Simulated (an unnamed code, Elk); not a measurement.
**Density of states of Sn**

```cif
data_structure
_symmetry_space_group_name_H-M 'I4/mmm'
_symmetry_Int_Tables_number 139
_cell_length_a 4.0584
_cell_length_b 4.0584
_cell_length_c 3.3215
_cell_angle_alpha 90.000
_cell_angle_beta 90.000
_cell_angle_gamma 90.000
_cell_volume 54.71
loop_
_atom_site_label
_atom_site_type_symbol
_atom_site_symmetry_multiplicity
_atom_site_Wyckoff_symbol
_atom_site_fract_x
_atom_site_fract_y
_atom_site_fract_z
_atom_site_occupancy
Sn1 Sn 2 a 0.00000 0.00000 0.00000 1
```

The runs use the primitive cell with vectors (-2.029, 2.029, 1.661), (2.029, -2.029, 1.661), (2.029, 2.029, -1.661) Å, to which the k mesh refers.

Structure from Materials Project entry mp-55 (possibly hypothetical), not relaxed further.

No spin–orbit coupling, which matters for the heavy atoms here.

Method: Elk 11.2.3 with local patches, DFT, PBE, all-electron APW+lo, Dirac cores, scalar-relativistic bands.

Sampling and basis: a Γ-centred 13×13×13 k mesh, Fermi–Dirac smearing of 0.0816 eV, R·Kmax = 8 on the mean sphere radius, lmax = 10, no spin polarisation; the unnamed code's LAPW agrees with Elk's plain run of this crystal in finding no gap (where the two part, Elk's levels and gaps are left out).

States per eV and cell, averaged over 0.4 eV, from -11.3 to 6.6 eV, with energies (bin centres) from the Fermi level; empty bins are left out. The partial columns, the largest 5 alone, are parts inside the muffin-tin spheres by angular momentum, or the part between the spheres (interstitial), summed over atoms of an element.

```csv
E (eV),total,interstitial,Sn p,Sn s,Sn d,Sn f
-11.2,0.01,0.01,0.00,0.01,0.00,0.00
-10.8,0.08,0.04,0.00,0.04,0.00,0.00
-10.4,0.14,0.06,0.00,0.07,0.00,0.00
-10.1,0.18,0.08,0.01,0.09,0.00,0.00
-9.7,0.21,0.10,0.01,0.10,0.00,0.00
-9.3,0.24,0.11,0.01,0.12,0.00,0.00
-8.9,0.27,0.12,0.02,0.13,0.00,0.00
-8.5,0.29,0.13,0.02,0.14,0.00,0.00
-8.1,0.33,0.14,0.02,0.16,0.00,0.00
-7.7,0.37,0.16,0.03,0.19,0.00,0.00
-7.4,0.42,0.17,0.03,0.22,0.00,0.00
-7.0,0.44,0.17,0.03,0.23,0.00,0.00
-6.6,0.45,0.17,0.03,0.24,0.01,0.00
-6.2,0.49,0.18,0.03,0.27,0.01,0.00
-5.8,0.51,0.18,0.03,0.30,0.01,0.00
-5.4,0.39,0.13,0.02,0.24,0.00,0.00
-5.0,0.19,0.06,0.01,0.11,0.00,0.00
-4.7,0.11,0.04,0.01,0.06,0.00,0.00
-4.3,0.13,0.06,0.03,0.04,0.00,0.00
-3.9,0.19,0.10,0.06,0.03,0.00,0.00
-3.5,0.31,0.17,0.11,0.02,0.00,0.00
-3.1,0.47,0.26,0.17,0.03,0.01,0.00
-2.7,0.64,0.35,0.23,0.05,0.01,0.00
-2.3,0.59,0.31,0.21,0.06,0.01,0.00
-2.0,0.50,0.26,0.18,0.06,0.01,0.00
-1.6,0.50,0.25,0.18,0.05,0.01,0.00
-1.2,0.53,0.27,0.19,0.05,0.01,0.00
-0.8,0.56,0.28,0.21,0.05,0.02,0.00
-0.4,0.55,0.28,0.21,0.05,0.02,0.00
0.0,0.55,0.27,0.21,0.05,0.02,0.00
0.4,0.57,0.28,0.22,0.04,0.02,0.00
0.7,0.56,0.28,0.22,0.04,0.02,0.00
1.1,0.58,0.28,0.23,0.04,0.02,0.00
1.5,0.60,0.29,0.24,0.04,0.03,0.00
1.9,0.62,0.30,0.26,0.03,0.03,0.01
2.3,0.67,0.32,0.28,0.03,0.03,0.01
2.7,0.68,0.32,0.29,0.03,0.03,0.01
3.1,0.68,0.32,0.30,0.03,0.03,0.01
3.4,0.77,0.36,0.34,0.03,0.03,0.01
3.8,0.89,0.41,0.40,0.02,0.04,0.01
4.2,0.81,0.37,0.37,0.02,0.04,0.01
4.6,0.66,0.30,0.30,0.02,0.03,0.01
5.0,0.58,0.26,0.26,0.01,0.03,0.01
5.4,0.50,0.23,0.23,0.01,0.03,0.01
5.8,0.45,0.20,0.20,0.01,0.03,0.01
6.1,0.41,0.19,0.19,0.01,0.02,0.01
6.5,0.37,0.18,0.15,0.01,0.03,0.01
```

(1) Which of the resolved shells contributes most within 0.3 eV of the Fermi level?

Results:

(1) Sn p, with 38 % of all states there; Sn s follows with 8 %.

Wall time: unnamed code, 34 s, on one thread (processor not recorded). The unnamed code was a development build.
